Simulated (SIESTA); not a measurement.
The system is GaAs.

```
As Ga
1.0
     3.99359    0.00000    0.00000
    -1.99680    3.45855    0.00000
     0.00000    0.00000    6.58611
As Ga
2 2
Direct
  0.66667 0.33333 0.87402
  0.33333 0.66667 0.37402
  0.66667 0.33333 0.49998
  0.33333 0.66667 0.99998
```

Measurements of this composition are mostly on another form, of space group No. 216.

- Program: SIESTA 5.4.2
- Task: relaxation of cell and atoms
- Functional: PBE
- Potentials or basis: PseudoDojo 0.4 standard (PBE files)
- Basis: SZP (energy shift 0.01 Ry)
- Grid cutoff: 800 Ry
- Energy shift: 0.01 Ry
- k mesh: 8 × 8 × 4
- Occupations: fermi-dirac, width 0.05 eV
- Spin: no spin polarisation

At the start: pressure 4.8 GPa; volume 22.74 Å³/atom.

How do energy, volume and symmetry change on relaxing?

Over 6 steps the energy falls by 26.6 meV/atom and the volume is 24.74 Å³/atom (+8.8 %); space group P6_3mc (No. 186, to 0.05 Å).

The path:
```csv
step,energy change (eV),largest force (eV/Å),pressure (GPa),volume (Å³)
1,0.0000,0.0563,4.83,90.97
2,-0.0193,0.0341,4.32,91.64
3,-0.1041,0.0985,0.47,97.87
4,-0.1058,0.0756,0.10,98.65
5,-0.1063,0.0409,-0.03,98.93
6,-0.1064,0.0125,-0.04,98.96
```

Final structure:
```
As Ga
1.0
     4.10826   -0.00019    0.00000
    -2.05429    3.55776    0.00000
     0.00000    0.00000    6.77042
As Ga
2 2
Direct
  0.66666 0.33334 0.87377
  0.33334 0.66666 0.37377
  0.66666 0.33334 0.50022
  0.33334 0.66666 0.00022
```

Caveat: the basis of atomic orbitals isn't converged, which shifts pressures, moduli and gaps.

Time and hardware: the PBE cell relaxation behind this (4 atoms in its input) needed 3.3 min of wall time on one thread of Arm Neoverse V2. The host was shared with other jobs.
